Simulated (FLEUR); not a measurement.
# CuO (P4/mmm) in FLEUR: notebook

Runs on CuO. Level: r2SCAN. Tasks: band structure, equation of state.

Program: FLEUR MaX-R8.1 (later development tree). These are calculated values, not measurements. Logs are shortened: lines on timing, memory, paths and dates and some standing lists are left out, and cuts for length are marked.

## 1. The structure

Symmetry: P4/mmm, No. 123, tetragonal system. Conventional cell: a = 4.161 Å, b = 4.161 Å, c = 3.888 Å, α = 90.00°, β = 90.00°, γ = 90.00°. Cu (site symmetry mmm) is surrounded by 4 O at 1.94 to 2.08 Å. Cu (site symmetry 4/mmm) is surrounded by 6 O at 1.94 to 2.08 Å. O (site symmetry 4/mmm) has 6 Cu at 1.94 to 2.08 Å as nearest neighbours. O (site symmetry mmm) is surrounded by 4 Cu at 1.94 to 2.08 Å.

Measurements of this composition are mostly on another form, of space group No. 15.

## 2. Band structure, r2SCAN

inp.xml reads:

```xml
<?xml version="1.0" encoding="UTF-8" standalone="no"?>
<fleurInput fleurInputVersion="0.39">
   <comment>
      CuO                                                                                                 
   </comment>
   <calculationSetup>
      <cutoffs Kmax="5.08" Gmax="15.7" GmaxXC="15.7" numbands="0"/>
      <scfLoop itmax="80" minDistance="0.0001" maxIterBroyd="30" imix="Anderson" alpha="0.05" precondParam="0.0" spinf="2.0" sdNocoIR="T"/>
      <coreElectrons ctail="F" frcor="F" kcrel="0" coretail_lmax="0"/>
      <xcFunctional name="LibXC" relativisticCorrections="F">
         <LibXCName exchange="mgga_x_r2scan" correlation="mgga_c_r2scan"/>
         <AuxGGA exchange="117" correlation="130"/>
      </xcFunctional>
      <magnetism jspins="1"/>
      <soc l_soc="F" theta="0.0" phi="0.0" spav="F"/>
      <expertModes spex="0" secvar="F"/>
      <geometryOptimization l_f="F" forcealpha="1.0" forcemix="BFGS" epsdisp="0.00001" epsforce="0.00001"/>
      <ldaU l_linMix="F" mixParam="0.05" spinf="1.0"/>
   </calculationSetup>
   <cell>
      <bzIntegration valenceElectrons="75.0" mode="hist" fermiSmearingEnergy="0.00183747">
         <kPointListSelection listName="default-1"/>
         <!-- k-points included here -->
         <xi:include xmlns:xi="http://www.w3.org/2001/XInclude" href="kpts.xml"> </xi:include>
[... 45 lines left out ...]
         <relPos label="                   2">.0000000000 1.000/2.000 1.000/2.000</relPos>
         <force calculate="T" relaxXYZ="TTT"/>
      </atomGroup>
      <atomGroup species="Copper (Cu)">
         <relPos label="                   3">.0000000000 .0000000000 .0000000000</relPos>
         <force calculate="T" relaxXYZ="TTT"/>
      </atomGroup>
      <atomGroup species="Oxygen (O)">
         <relPos label="                   4">.0000000000 .0000000000 1.000/2.000</relPos>
         <force calculate="T" relaxXYZ="TTT"/>
      </atomGroup>
      <atomGroup species="Oxygen (O)">
         <relPos label="                   5">1.000/2.000 .0000000000 .0000000000</relPos>
         <relPos label="                   6">.0000000000 1.000/2.000 .0000000000</relPos>
         <force calculate="T" relaxXYZ="TTT"/>
      </atomGroup>
   </atomGroups>
   <output dos="F" band="F" slice="F">
      <checks vchk="F" cdinf="F"/>
      <bandDOS minEnergy="-.5*Htr" maxEnergy="0.5*Htr" sigma="0.015" storeEVData="T"/>
      <vacuumDOS vacdos="F" integ="F" star="F" nstars="0" locx1="0.0" locy1="0.0" locx2="0.0" locy2="0.0" nstm="0" tworkf="0.0"/>
      <unfoldingBand unfoldBand="F" supercellX="1" supercellY="1" supercellZ="1"/>
      <plotting iplot="0" polar="F">
         <plot TwoD="T" vec1="  1.0  0.0  0.0" vec2="  0.0  1.0  0.0" vec3="  0.0  0.0  1.0" zero="  0.0  0.0  0.0" file="plot"/>
      </plotting>
      <chargeDensitySlicing numkpt="0" minEigenval="0.0" maxEigenval="0.0" nnne="0" pallst="F"/>
      <specialOutput eonly="F"/>
      <moessbauerParams electricFieldGradient="T" isomerShift="T" coreHyperfine="T" valenceHyperfine="T"/>
      <magneticCircularDichroism mcd="F" energyLo="-10.0" energyUp="0.0"/>
   </output>
  <!-- We include the file relax.xml here to enable relaxations (see documentation) -->
  <xi:include xmlns:xi="http://www.w3.org/2001/XInclude" href="relax.xml"> <xi:fallback/> </xi:include>
</fleurInput>
```

crystal.txt reads:

```
CuO
&input cartesian=F /
4.1609370000  0.0000000000  0.0000000000
0.0000000000  4.1609370000  0.0000000000
0.0000000000  0.0000000000  3.8876430000
1.8897261246
1.0 1.0 1.0

6
29 0.5000000000  0.0000000000  0.5000000000
29 0.0000000000  0.5000000000  0.5000000000
29 0.0000000000  0.0000000000  0.0000000000
8 0.0000000000  0.0000000000  0.5000000000
8 0.5000000000  0.0000000000  0.0000000000
8 0.0000000000  0.5000000000  0.0000000000

&kpt div1=7 div2=7 div3=7 gamma=T /
```

inp.xml (bands) reads:

```
<?xml version="1.0" encoding="UTF-8" standalone="no"?>
<fleurInput fleurInputVersion="0.39">
   <comment>
      CuO                                                                                                 
   </comment>
   <calculationSetup>
      <cutoffs Kmax="5.08" Gmax="15.7" GmaxXC="15.7" numbands="0"/>
      <scfLoop itmax="80" minDistance="0.0001" maxIterBroyd="30" imix="Anderson" alpha="0.05" precondParam="0.0" spinf="2.0" sdNocoIR="T"/>
      <coreElectrons ctail="F" frcor="F" kcrel="0" coretail_lmax="0"/>
      <xcFunctional name="LibXC" relativisticCorrections="F">
         <LibXCName exchange="mgga_x_r2scan" correlation="mgga_c_r2scan"/>
         <AuxGGA exchange="117" correlation="130"/>
      </xcFunctional>
      <magnetism jspins="1"/>
      <soc l_soc="F" theta="0.0" phi="0.0" spav="F"/>
      <expertModes spex="0" secvar="F"/>
      <geometryOptimization l_f="F" forcealpha="1.0" forcemix="BFGS" epsdisp="0.00001" epsforce="0.00001"/>
      <ldaU l_linMix="F" mixParam="0.05" spinf="1.0"/>
   </calculationSetup>
   <cell>
      <bzIntegration valenceElectrons="75.0" mode="hist" fermiSmearingEnergy="0.00183747">
         <kPointListSelection listName="path-1"/>
         <!-- k-points included here -->
         <xi:include xmlns:xi="http://www.w3.org/2001/XInclude" href="kpts.xml"> </xi:include>
[... 44 lines left out ...]
         <relPos label="                   1">1.000/2.000 .0000000000 1.000/2.000</relPos>
         <relPos label="                   2">.0000000000 1.000/2.000 1.000/2.000</relPos>
         <force calculate="T" relaxXYZ="TTT"/>
      </atomGroup>
      <atomGroup species="Copper (Cu)">
         <relPos label="                   3">.0000000000 .0000000000 .0000000000</relPos>
         <force calculate="T" relaxXYZ="TTT"/>
      </atomGroup>
      <atomGroup species="Oxygen (O)">
         <relPos label="                   4">.0000000000 .0000000000 1.000/2.000</relPos>
         <force calculate="T" relaxXYZ="TTT"/>
      </atomGroup>
      <atomGroup species="Oxygen (O)">
         <relPos label="                   5">1.000/2.000 .0000000000 .0000000000</relPos>
         <relPos label="                   6">.0000000000 1.000/2.000 .0000000000</relPos>
         <force calculate="T" relaxXYZ="TTT"/>
      </atomGroup>
   </atomGroups>
   <output dos="F" band="T" slice="F">
      <checks vchk="F" cdinf="F"/>
      <bandDOS minEnergy="-.5*Htr" maxEnergy="0.5*Htr" sigma="0.015" storeEVData="T"/>
      <vacuumDOS vacdos="F" integ="F" star="F" nstars="0" locx1="0.0" locy1="0.0" locx2="0.0" locy2="0.0" nstm="0" tworkf="0.0"/>
      <unfoldingBand unfoldBand="F" supercellX="1" supercellY="1" supercellZ="1"/>
      <plotting iplot="0" polar="F">
         <plot TwoD="T" vec1="  1.0  0.0  0.0" vec2="  0.0  1.0  0.0" vec3="  0.0  0.0  1.0" zero="  0.0  0.0  0.0" file="plot"/>
      </plotting>
      <chargeDensitySlicing numkpt="0" minEigenval="0.0" maxEigenval="0.0" nnne="0" pallst="F"/>
      <specialOutput eonly="F"/>
      <moessbauerParams electricFieldGradient="T" isomerShift="T" coreHyperfine="T" valenceHyperfine="T"/>
      <magneticCircularDichroism mcd="F" energyLo="-10.0" energyUp="0.0"/>
   </output>
  <!-- We include the file relax.xml here to enable relaxations (see documentation) -->
  <xi:include xmlns:xi="http://www.w3.org/2001/XInclude" href="relax.xml"> <xi:fallback/> </xi:include>
</fleurInput>
```

Potentials or basis: all-electron, FLAPW.

The run is started by

```sh
> inpgen -f crystal.txt -profile fastHighL
> # inp.xml edited to the form shown
> fleur_MPI
> fleur_MPI   # second run, on inp.xml (bands)
```

The log of the run:

```text
Welcome to FLEUR        (www.flapw.de)
      MaX-Release 8.1          (www.max-centre.eu)
 func_ids         498         497         498         497
 MetaGGA potential functional detected - V_tau will be computed
 Auxiliary Potential for radial basis: exchange=         117  correlation=         130
The functional 'Re-regularized SCAN exchange by Furness et al' is an exchange functional, it belongs to the 'MGGA' family and is defined in the reference(s):
[1] J. W. Furness, A. D. Kaplan, J. Ning, J. P. Perdew, and J. Sun.,  J. Phys. Chem. Lett. 11, 8208-8215 (2020)
[2] J. W. Furness, A. D. Kaplan, J. Ning, J. P. Perdew, and J. Sun.,  J. Phys. Chem. Lett. 11, 9248-9248 (2020)
The functional 'Re-regularized SCAN correlation by Furness et al' is a correlation functional, it belongs to the 'MGGA' family and is defined in the reference(s):
[1] J. W. Furness, A. D. Kaplan, J. Ning, J. P. Perdew, and J. Sun.,  J. Phys. Chem. Lett. 11, 8208-8215 (2020)
[2] J. W. Furness, A. D. Kaplan, J. Ning, J. P. Perdew, and J. Sun.,  J. Phys. Chem. Lett. 11, 9248-9248 (2020)
 Using same functional for VXC and EXC

 ========== k-point set info ==========
 Selected k-point list: default-1
 k-point list type: mesh
 7 x 7 x 7
 Number of k points: 40

 ------------Calculation Setup---------------------------
 Number of MPI-tasks      :            1
 Number of PE/node        :            1
 Number of OMP-threads    :            1
 Most efficient MPI parallelization for:
           1           2           4           5           8          10          20          40
 Additional eigenvalue parallelization possible
 Number of basis functions:         1228
 Approximate size of matrices (H+S) per k-point:         0.022 GB
 --------------------------------------------------------
The functional 'Hammer, Hansen, and Norskov' is an exchange functional, it belongs to the 'GGA' family and is defined in the reference(s):
[1] B. Hammer, L. B. Hansen, and J. K. Nørskov.,  Phys. Rev. B 59, 7413 (1999)
The functional 'Perdew, Burke & Ernzerhof' is a correlation functional, it belongs to the 'GGA' family and is defined in the reference(s):
[1] J. P. Perdew, K. Burke, and M. Ernzerhof.,  Phys. Rev. Lett. 77, 3865 (1996)
[2] J. P. Perdew, K. Burke, and M. Ernzerhof.,  Phys. Rev. Lett. 78, 1396 (1997)
 Using same functional for VXC and EXC
 Using auxiliary GGA potential for the first iteration of MetaGGA calculation.
 Reset of history
 Reset of history
 Iteration:     1   Distance:      48.91666591 me/bohr^3
The functional 'Hammer, Hansen, and Norskov' is an exchange functional, it belongs to the 'GGA' family and is defined in the reference(s):
[1] B. Hammer, L. B. Hansen, and J. K. Nørskov.,  Phys. Rev. B 59, 7413 (1999)
The functional 'Perdew, Burke & Ernzerhof' is a correlation functional, it belongs to the 'GGA' family and is defined in the reference(s):
[1] J. P. Perdew, K. Burke, and M. Ernzerhof.,  Phys. Rev. Lett. 77, 3865 (1996)
[2] J. P. Perdew, K. Burke, and M. Ernzerhof.,  Phys. Rev. Lett. 78, 1396 (1997)
 Using same functional for VXC and EXC
 Iteration:     2   Distance:      37.83449508 me/bohr^3
The functional 'Hammer, Hansen, and Norskov' is an exchange functional, it belongs to the 'GGA' family and is defined in the reference(s):
[1] B. Hammer, L. B. Hansen, and J. K. Nørskov.,  Phys. Rev. B 59, 7413 (1999)
The functional 'Perdew, Burke & Ernzerhof' is a correlation functional, it belongs to the 'GGA' family and is defined in the reference(s):
[1] J. P. Perdew, K. Burke, and M. Ernzerhof.,  Phys. Rev. Lett. 77, 3865 (1996)
[2] J. P. Perdew, K. Burke, and M. Ernzerhof.,  Phys. Rev. Lett. 78, 1396 (1997)
 Using same functional for VXC and EXC
 Iteration:     3   Distance:      31.97834464 me/bohr^3
The functional 'Hammer, Hansen, and Norskov' is an exchange functional, it belongs to the 'GGA' family and is defined in the reference(s):
[1] B. Hammer, L. B. Hansen, and J. K. Nørskov.,  Phys. Rev. B 59, 7413 (1999)
The functional 'Perdew, Burke & Ernzerhof' is a correlation functional, it belongs to the 'GGA' family and is defined in the reference(s):
[1] J. P. Perdew, K. Burke, and M. Ernzerhof.,  Phys. Rev. Lett. 77, 3865 (1996)
[2] J. P. Perdew, K. Burke, and M. Ernzerhof.,  Phys. Rev. Lett. 78, 1396 (1997)
 Using same functional for VXC and EXC
 Iteration:     4   Distance:      19.68638030 me/bohr^3
The functional 'Hammer, Hansen, and Norskov' is an exchange functional, it belongs to the 'GGA' family and is defined in the reference(s):
[1] B. Hammer, L. B. Hansen, and J. K. Nørskov.,  Phys. Rev. B 59, 7413 (1999)
The functional 'Perdew, Burke & Ernzerhof' is a correlation functional, it belongs to the 'GGA' family and is defined in the reference(s):
[1] J. P. Perdew, K. Burke, and M. Ernzerhof.,  Phys. Rev. Lett. 77, 3865 (1996)
[2] J. P. Perdew, K. Burke, and M. Ernzerhof.,  Phys. Rev. Lett. 78, 1396 (1997)
 Using same functional for VXC and EXC
 Iteration:     5   Distance:      17.34501135 me/bohr^3
The functional 'Hammer, Hansen, and Norskov' is an exchange functional, it belongs to the 'GGA' family and is defined in the reference(s):
[1] B. Hammer, L. B. Hansen, and J. K. Nørskov.,  Phys. Rev. B 59, 7413 (1999)
The functional 'Perdew, Burke & Ernzerhof' is a correlation functional, it belongs to the 'GGA' family and is defined in the reference(s):
[1] J. P. Perdew, K. Burke, and M. Ernzerhof.,  Phys. Rev. Lett. 77, 3865 (1996)
[2] J. P. Perdew, K. Burke, and M. Ernzerhof.,  Phys. Rev. Lett. 78, 1396 (1997)
 Using same functional for VXC and EXC
 Iteration:     6   Distance:       8.28044575 me/bohr^3
The functional 'Hammer, Hansen, and Norskov' is an exchange functional, it belongs to the 'GGA' family and is defined in the reference(s):
[1] B. Hammer, L. B. Hansen, and J. K. Nørskov.,  Phys. Rev. B 59, 7413 (1999)
The functional 'Perdew, Burke & Ernzerhof' is a correlation functional, it belongs to the 'GGA' family and is defined in the reference(s):
[1] J. P. Perdew, K. Burke, and M. Ernzerhof.,  Phys. Rev. Lett. 77, 3865 (1996)
[2] J. P. Perdew, K. Burke, and M. Ernzerhof.,  Phys. Rev. Lett. 78, 1396 (1997)
 Using same functional for VXC and EXC
[... 68 lines left out ...]
[2] J. P. Perdew, K. Burke, and M. Ernzerhof.,  Phys. Rev. Lett. 78, 1396 (1997)
 Using same functional for VXC and EXC
 Iteration:    17   Distance:       0.00506719 me/bohr^3
The functional 'Hammer, Hansen, and Norskov' is an exchange functional, it belongs to the 'GGA' family and is defined in the reference(s):
[1] B. Hammer, L. B. Hansen, and J. K. Nørskov.,  Phys. Rev. B 59, 7413 (1999)
The functional 'Perdew, Burke & Ernzerhof' is a correlation functional, it belongs to the 'GGA' family and is defined in the reference(s):
[1] J. P. Perdew, K. Burke, and M. Ernzerhof.,  Phys. Rev. Lett. 77, 3865 (1996)
[2] J. P. Perdew, K. Burke, and M. Ernzerhof.,  Phys. Rev. Lett. 78, 1396 (1997)
 Using same functional for VXC and EXC
 Iteration:    18   Distance:       0.00453802 me/bohr^3
The functional 'Hammer, Hansen, and Norskov' is an exchange functional, it belongs to the 'GGA' family and is defined in the reference(s):
[1] B. Hammer, L. B. Hansen, and J. K. Nørskov.,  Phys. Rev. B 59, 7413 (1999)
The functional 'Perdew, Burke & Ernzerhof' is a correlation functional, it belongs to the 'GGA' family and is defined in the reference(s):
[1] J. P. Perdew, K. Burke, and M. Ernzerhof.,  Phys. Rev. Lett. 77, 3865 (1996)
[2] J. P. Perdew, K. Burke, and M. Ernzerhof.,  Phys. Rev. Lett. 78, 1396 (1997)
 Using same functional for VXC and EXC
 Iteration:    19   Distance:       0.00087705 me/bohr^3
The functional 'Hammer, Hansen, and Norskov' is an exchange functional, it belongs to the 'GGA' family and is defined in the reference(s):
[1] B. Hammer, L. B. Hansen, and J. K. Nørskov.,  Phys. Rev. B 59, 7413 (1999)
The functional 'Perdew, Burke & Ernzerhof' is a correlation functional, it belongs to the 'GGA' family and is defined in the reference(s):
[1] J. P. Perdew, K. Burke, and M. Ernzerhof.,  Phys. Rev. Lett. 77, 3865 (1996)
[2] J. P. Perdew, K. Burke, and M. Ernzerhof.,  Phys. Rev. Lett. 78, 1396 (1997)
 Using same functional for VXC and EXC
 Iteration:    20   Distance:       0.00088015 me/bohr^3
The functional 'Hammer, Hansen, and Norskov' is an exchange functional, it belongs to the 'GGA' family and is defined in the reference(s):
[1] B. Hammer, L. B. Hansen, and J. K. Nørskov.,  Phys. Rev. B 59, 7413 (1999)
The functional 'Perdew, Burke & Ernzerhof' is a correlation functional, it belongs to the 'GGA' family and is defined in the reference(s):
[1] J. P. Perdew, K. Burke, and M. Ernzerhof.,  Phys. Rev. Lett. 77, 3865 (1996)
[2] J. P. Perdew, K. Burke, and M. Ernzerhof.,  Phys. Rev. Lett. 78, 1396 (1997)
 Using same functional for VXC and EXC
 Iteration:    21   Distance:       0.00008540 me/bohr^3

 ********************************************************************
 Run finished successfully
 Stop message:
   all done
 ********************************************************************
```

It took 11 min on 1 thread of Intel Xeon at 2.70GHz, shared host; peak memory 0.16 GiB.

Results:

```yaml
Free_energy: -141262.6937 eV
Band_gap_along_the_path: none (metal or under the smearing width)
Valence_electrons_inside_the_program's_atomic_spheres: Cu 17.13, 17.08; O 4.74, 4.69 (radii Cu 1.93, O 1.47 bohr)
```

Levels at the corners of the path, in eV from the Fermi level:
```csv
point,band 35,band 36,band 37,band 38,band 39,band 40,band 41,band 42
Γ,-1.66,-1.60,-1.60,-1.44,-1.35,1.62,6.70,8.15
X,-1.69,-1.46,-1.20,-0.68,-0.60,4.24,4.31,9.01
M,-1.43,-0.91,-0.47,-0.47,1.00,3.85,6.77,6.77
Γ,-1.66,-1.60,-1.60,-1.44,-1.35,1.62,6.70,8.15
Z,-1.12,-0.71,-0.31,-0.31,0.07,5.45,7.23,8.15
R,-0.72,-0.58,-0.23,1.20,1.31,4.94,7.02,7.98
A,0.05,1.24,1.25,1.36,1.36,2.18,7.58,8.98
Z,-1.12,-0.71,-0.31,-0.31,0.07,5.45,7.23,8.15
X,-1.69,-1.46,-1.20,-0.68,-0.60,4.24,4.31,9.01
R,-0.72,-0.58,-0.23,1.20,1.31,4.94,7.02,7.98
M,-1.43,-0.91,-0.47,-0.47,1.00,3.85,6.77,6.77
A,0.05,1.24,1.25,1.36,1.36,2.18,7.58,8.98
```

Core levels (eV from the Fermi level):
```csv
atom,levels
1 Cu,"1s1/2 -8846.6, 2s1/2 -1059.1, 2p1/2 -927.1, 2p3/2 -906.6"
2 Cu,"1s1/2 -8846.6, 2s1/2 -1059.1, 2p1/2 -927.1, 2p3/2 -906.6"
3 Cu,"1s1/2 -8847.2, 2s1/2 -1059.8, 2p1/2 -927.8, 2p3/2 -907.3"
4 O,1s1/2 -507.1
5 O,1s1/2 -505.6
6 O,1s1/2 -505.6
```

Caveat: the meta-GGA is that of a development version, with a GGA for the radial functions and cores and without core tails; an odd number of electrons without spin polarisation forces a metal; a magnetic or distorted state may lie lower; the run has no spin polarisation; semilocal functionals often make such compounds metallic where correlation or magnetic order opens a gap, which also shifts bond lengths.

(Continued in part 2 of 2.)
